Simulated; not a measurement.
## Stability checks on a candidate for Ni₃Pt

It was relaxed at this level from a Materials Project cell.

Level of theory: DFT PBE, scalar-relativistic, plane waves, PAW. Plane waves to 420 eV, a 12×12×12 mesh through Γ for the 4-atom cell and 0.10 eV Gaussian smearing; collinear spin.

```cif
data_structure
_symmetry_space_group_name_H-M 'Pm-3m'
_symmetry_Int_Tables_number 221
_cell_length_a 3.6563
_cell_length_b 3.6563
_cell_length_c 3.6563
_cell_angle_alpha 90.000
_cell_angle_beta 90.000
_cell_angle_gamma 90.000
_cell_volume 48.88
loop_
_atom_site_label
_atom_site_type_symbol
_atom_site_symmetry_multiplicity
_atom_site_Wyckoff_symbol
_atom_site_fract_x
_atom_site_fract_y
_atom_site_fract_z
_atom_site_occupancy
Ni1 Ni 3 c 0.50000 0.00000 0.50000 1
Pt1 Pt 1 a 0.00000 0.00000 0.00000 1
```

Energies over the elements count from the elements' standard structures at the same level, with no fitted energy shifts.

Q: These tests were run: energy against the elements; random kick, then relaxation without symmetry; phonons at Γ; elastic tensor. What do they show?

A:

```json
{"test": "energy against the elements", "result": "−0.07 eV/atom"}
{"test": "random kick, then relaxation without symmetry", "result": "returns"}
{"test": "phonons at Γ", "result": "lowest optical mode 150 cm⁻¹"}
{"test": "elastic tensor", "result": "least eigenvalue 118 GPa"}
```

It fails none of these tests. Competing phases weren't compared here. Phonons away from Γ weren't computed.

Spin–orbit coupling, which can matter for Pt, is left out. Another magnetic order may lie lower. The kick test ran on a coarse mesh. The run for the phonons used a 12×12×12 k mesh and Gaussian smearing of 0.20 eV. The run for the elastic tensor used a 12×12×12 k mesh and Gaussian smearing of 0.20 eV. The cell carries site moments Ni 0.8 (×3); Pt 0.4 μB.

Wall times, where recorded: PBE single point (4 atoms), 2.9 s; PBE cell relaxation (2 runs, 4 atoms), 9.3 to 32 s each; PBE elastic-constant run (4 atoms), 2.2 min; PBE phonon run, 7.9 min. They ran on one thread of AMD EPYC 9R45 (Zen 5). Launch command: `dft run input.yaml --threads 1 --pin off --max-ram 2560MiB --backend cpu --events-out ev --progress --plain --runs-dir out`. This isn't a like-for-like benchmark. The hosts were shared, so the times are rough. The program was a development build.
